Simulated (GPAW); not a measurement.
TiB2:

```
Ti B
1.0
     3.02920    0.00000    0.00000
    -1.51460    2.62336    0.00000
     0.00000    0.00000    3.22840
Ti B
1 2
Direct
  0.00000 0.00000 0.00000
  0.66667 0.33333 0.50000
  0.33333 0.66667 0.50000
```

```yaml
Program: GPAW 26.7.0
Task: relaxation of cell and atoms
Functional: PBEsol
Potentials_or_basis: PAW data sets generated in the run's folder for this functional
Cutoff: 800 eV
Basis: pw
k_mesh: 7 × 7 × 6
Occupations: fermi-dirac, width 0.05 eV
Spin: no spin polarisation
```

At the start: pressure -4.6 GPa; volume 8.55 Å³/atom.

How do energy, volume and symmetry change on relaxing?

Over 5 steps the energy falls by 2.6 meV/atom and the volume is 8.39 Å³/atom (-1.9 %); space group P6/mmm (No. 191, to 0.05 Å).

The path:
```csv
step,energy change (eV),largest force (eV/Å),pressure (GPa),volume (Å³)
1,0.0000,0.0000,-4.65,25.66
2,-0.0024,0.0000,-3.79,25.56
3,-0.0070,0.0000,0.44,25.14
4,-0.0071,0.0000,0.36,25.14
5,-0.0077,0.0000,0.00,25.16
```

Final structure:
```
Ti B
1.0
     3.02016    0.00000    0.00000
    -1.51008    2.61554    0.00000
     0.00000    0.00000    3.18539
Ti B
1 2
Direct
  0.00000 0.00000 0.00000
  0.66667 0.33333 0.50000
  0.33333 0.66667 0.50000
```

Caveat: the real-space grid changes only in steps as the cell moves.

Time and hardware: the PBEsol cell relaxation behind this (3 atoms in its input) took 56 s (wall time) on one thread of Arm Neoverse V2. The host was shared with other jobs, which can slow a run.
